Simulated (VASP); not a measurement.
# BaVO3 (Pm-3m) in VASP: notebook, part 2 of 2

VASP 6.6.1.

### Step 3. Single point, PBEsol, collinear spin, ferromagnetic start

Input file INCAR:

```
SYSTEM = BaVO3
  PREC = Accurate
  ENCUT = 500
  EDIFF = 1E-6
  ISMEAR = 0
  SIGMA = 0.05
  LREAL = .FALSE.
  LASPH = .TRUE.
  NELM = 100
  ALGO = Normal
  ISIF = 2
  LWAVE = .FALSE.
  LCHARG = .FALSE.
  ISPIN = 2
  MAGMOM = 0 2 0 0 0
  LORBIT = 11
  LMAXMIX = 4
  GGA = PS
  ADDGRID = .FALSE.
```

Input file KPOINTS:

```
regular mesh
0
G
  6 6 6
  0 0 0
```

Input file POSCAR:

```
BaVO3
1.0
    3.9824850000      0.0000000000      0.0000000000
    0.0000000000      3.9824850000      0.0000000000
    0.0000000000      0.0000000000      3.9824850000
Ba V O
1 1 3
Direct
   -0.0079780000     -0.0037020000     -0.0006210000
    0.4813250000      0.4897760000      0.5054550000
    0.4839060000      0.4707290000      0.0123150000
   -0.0017590000      0.4911140000      0.5221920000
    0.4953850000     -0.0245400000      0.4962100000
```

Potentials or basis: VASP PAW PBE potentials, release 64 (Ba_sv, V_sv, O).

The run is started by

```sh
> cat potpaw_PBE.64/Ba_sv/POTCAR potpaw_PBE.64/V_sv/POTCAR potpaw_PBE.64/O/POTCAR > POTCAR
> mpirun -np 1 vasp_std > vasp.out
```

OUTCAR:

```text
SYSTEM = BaVO3
   PREC = Accurate
   ENCUT = 500
   EDIFF = 1E-6
   ISMEAR = 0
   LREAL = .FALSE.
   LASPH = .TRUE.
   NELM = 100
   ISIF = 2
   ISPIN = 2
   LORBIT = 11
   GGA = PS

 Found    112 irreducible k-points:

 Following reciprocal coordinates:
            Coordinates               Weight
  0.000000  0.000000  0.000000      1.000000
  0.166667  0.000000  0.000000      2.000000
  0.000000  0.166667  0.000000      2.000000
  0.000000  0.000000  0.166667      2.000000
  0.333333  0.000000  0.000000      2.000000
  0.000000  0.333333  0.000000      2.000000
   k-points           NKPTS =    112   k-points in BZ     NKDIM =    112   number of bands    NBANDS=     25
   number of dos      NEDOS =    301   number of ions     NIONS =      5
   total plane-waves  NPLWV =  27000
   dimension x,y,z NGX =    30 NGY =   30 NGZ =   30
   dimension x,y,z NGXF=    60 NGYF=   60 NGZF=   60
   ions per type =               1   1   3
   NGX,Y,Z   is equivalent  to a cutoff of  12.52, 12.52, 12.52 a.u.
   NGXF,Y,Z  is equivalent  to a cutoff of  25.05, 25.05, 25.05 a.u.
 SYSTEM =  BaVO3
   PREC   = accura    normal or accurate (medium, high low for compatibility)
   ISTART =      0    job   : 0-new  1-cont  2-samecut
   ICHARG =      2    charge: 1-file 2-atom 10-const
   ISPIN  =      2    spin polarized calculation?
   LNONCOLLINEAR =      F non collinear calculations
   LSORBIT =      F    spin-orbit coupling
   LASPH  =      T    aspherical Exc in radial PAW
   ENCUT  =  500.0 eV  36.75 Ry    6.06 a.u.   7.26  7.26  7.26*2*pi/ulx,y,z
   NELM   =    100;   NELMIN=  2; NELMDL= -5     # of ELM steps
   EDIFF  = 0.1E-05   stopping-criterion for ELM
   LREAL  =      F    real-space projection
   EDIFFG = 0.1E-04   stopping-criterion for IOM
   NSW    =      0    number of steps for IOM
   IBRION =     -1    ionic relax: 0-MD 1-quasi-New 2-CG
   NFREE  =      0    steps in history (QN), initial steepest desc. (CG)
   ISIF   =      2    stress and relaxation
   ISYM   =      2    0-nonsym 1-usesym 2-fastsym
   POTIM  = 0.5000    time-step for ionic-motion
   TEBEG  =    0.0;   TEEND  =   0.0 temperature during run
   PSTRESS=    0.0 pullay stress
[... 43 lines left out ...]
 fundamental gap:      0.0083922258
 Fermi energy:         5.3533035104

 spin component 1

 k-point     1 :       0.0000    0.0000    0.0000
  band No.  band energies     occupation
      1     -60.4766      1.00000
      2     -34.3903      1.00000
      3     -34.3895      1.00000
      4     -34.3763      1.00000
      5     -21.1197      1.00000
      6     -13.4457      1.00000
[... 157 lines left out ...]
     24       6.2590      0.00000
     25       7.8730      0.00000

 [... further k-points ...]

 spin component 2

 k-point     1 :       0.0000    0.0000    0.0000
  band No.  band energies     occupation
      1     -59.9635      1.00000
      2     -33.8871      1.00000
      3     -33.8827      1.00000
      4     -33.8737      1.00000
      5     -21.1195      1.00000
      6     -13.4459      1.00000
[... 157 lines left out ...]
     24       6.5637      0.00000
     25       8.1317      0.00000

 [... further k-points ...]

------------------------ aborting loop because EDIFF is reached ----------------------------------------

  FORCE on cell =-STRESS in cart. coord.  units (eV):
  Direction    XX          YY          ZZ          XY          YZ          ZX
  --------------------------------------------------------------------------------------
  -------------------------------------------------------------------------------------
  Total       -3.0290771     -3.0973357     -3.2844223      0.0338591     -0.0771523      0.0590204
  in kB      -76.8348880    -78.5663214    -83.3119178      0.8588630     -1.9570291      1.4970976
  external PRESSURE =     -79.5710424 kB  Pullay stress =       0.0000000 kB

 VOLUME and BASIS-vectors are now :
 -----------------------------------------------------------------------------
  energy-cutoff  :      500.00
  volume of cell :       63.16
      direct lattice vectors                 reciprocal lattice vectors
     3.982485000  0.000000000  0.000000000     0.251099502  0.000000000  0.000000000
     0.000000000  3.982485000  0.000000000     0.000000000  0.251099502  0.000000000
     0.000000000  0.000000000  3.982485000     0.000000000  0.000000000  0.251099502

 POSITION                                       TOTAL-FORCE (eV/Angst)
 -----------------------------------------------------------------------------------
      3.95071      3.96774      3.98001        -0.126170     -0.303412      0.213250
      1.91687      1.95053      2.01297         0.063340      0.097707     -0.095446
      1.92715      1.87467      0.04904         0.198744      0.377485     -0.026802
      3.97548      1.95585      2.07962        -0.013910     -0.179583     -0.408011
      1.97286      3.88475      1.97615        -0.122005      0.007803      0.317009
 -----------------------------------------------------------------------------------
    total drift:                               -0.001312      0.000265     -0.000488

  FREE ENERGIE OF THE ION-ELECTRON SYSTEM (eV)
  ---------------------------------------------------
  free  energy   TOTEN  =       -41.0185368050 eV

  energy  without entropy=      -41.0156862971  energy(sigma->0) =      -41.01711155

 total charge

# of ion       s       p       d       tot
------------------------------------------
    1        2.003   5.632   0.345   7.980
    2        2.255   6.282   2.864  11.401
    3        1.560   3.420   0.000   4.980
    4        1.561   3.421   0.000   4.982
    5        1.560   3.419   0.000   4.980
--------------------------------------------------
tot          8.940  22.175   3.209  34.323

 magnetization (x)

# of ion       s       p       d       tot
------------------------------------------
    1       -0.000  -0.001   0.002   0.000
    2        0.004   0.004   0.484   0.491
    3       -0.001  -0.012   0.000  -0.012
    4       -0.001  -0.010   0.000  -0.010
    5       -0.000  -0.010   0.000  -0.010
--------------------------------------------------
tot          0.002  -0.029   0.485   0.459
```

OSZICAR:

```text
N       E                     dE             d eps       ncg     rms          rms(c)
DAV:   1     0.430249574152E+03    0.43025E+03   -0.22842E+04 11336   0.161E+03
DAV:   2    -0.241284957243E+02   -0.45438E+03   -0.44699E+03 14469   0.450E+02
DAV:   3    -0.508065051329E+02   -0.26678E+02   -0.26525E+02 11735   0.118E+02
DAV:   4    -0.515254614327E+02   -0.71896E+00   -0.71378E+00 17335   0.182E+01
DAV:   5    -0.515397651015E+02   -0.14304E-01   -0.13546E-01 14015   0.182E+00    0.327E+01
DAV:   6    -0.436556485004E+02    0.78841E+01   -0.11436E+02 14986   0.715E+01    0.206E+01
DAV:   7    -0.423084159128E+02    0.13472E+01   -0.52773E+01 14430   0.625E+01    0.142E+01
DAV:   8    -0.413258479845E+02    0.98257E+00   -0.31958E+00 12967   0.138E+01    0.643E+00
DAV:   9    -0.410391801783E+02    0.28667E+00   -0.16145E+00 14957   0.104E+01    0.202E+00
DAV:  10    -0.410221286842E+02    0.17051E-01   -0.12440E-01 12222   0.288E+00    0.982E-01
DAV:  11    -0.410198405638E+02    0.22881E-02   -0.33581E-02 12083   0.106E+00    0.279E-01
DAV:  12    -0.410189749918E+02    0.86557E-03   -0.18058E-03 11915   0.368E-01    0.174E-01
DAV:  13    -0.410185463120E+02    0.42868E-03   -0.16875E-03 14604   0.374E-01    0.493E-02
DAV:  14    -0.410185646542E+02   -0.18342E-04   -0.40386E-04 13598   0.129E-01    0.427E-02
DAV:  15    -0.410185434232E+02    0.21231E-04   -0.52375E-05 12789   0.630E-02    0.202E-02
DAV:  16    -0.410185376805E+02    0.57428E-05   -0.26073E-05 14877   0.377E-02    0.894E-03
DAV:  17    -0.410185368050E+02    0.87545E-06   -0.37346E-06  9233   0.183E-02
   1 F= -.41018537E+02 E0= -.41017112E+02  d E =-.285051E-02  mag=     0.5000
```

stdout:

```text
POSCAR found type information on POSCAR BaV O
 POSCAR found :  3 types and       5 ions
 scaLAPACK will be used
 -----------------------------------------------------------------------------
|                                                                             |
|                                                                             |
|     You enforced a specific xc type in the INCAR file but a different       |
|     I HOPE YOU KNOW WHAT YOU ARE DOING!                                     |
|                                                                             |
 -----------------------------------------------------------------------------

 LDA part: xc-table for (Slater+PW92), standard interpolation
 POSCAR, INCAR and KPOINTS ok, starting setup
 FFT: planning ... GRIDC
 FFT: planning ... GRID_SOFT
 FFT: planning ... GRID
 WAVECAR not read
 entering main loop
```

These settings aren't checked as converged: the numbers below hold their error.

What came out:

* Free energy: -41.0185 eV
* Pressure: -8.0 GPa
* Largest force: 0.446 eV/Å
* Band gap on the k mesh: none (metal or under the smearing width)
* Net moment: 0.50 μB per cell
* Site moments: Ba +0.00; V +0.49; O -0.01 μB
* Valence electrons inside the program's atomic spheres: Ba 7.98; V 11.40; O 4.98

Caveat: the PAW data sets were made with another functional, which shifts forces and pressure a little; semilocal functionals often make such compounds metallic where correlation or magnetic order opens a gap, which also shifts bond lengths.
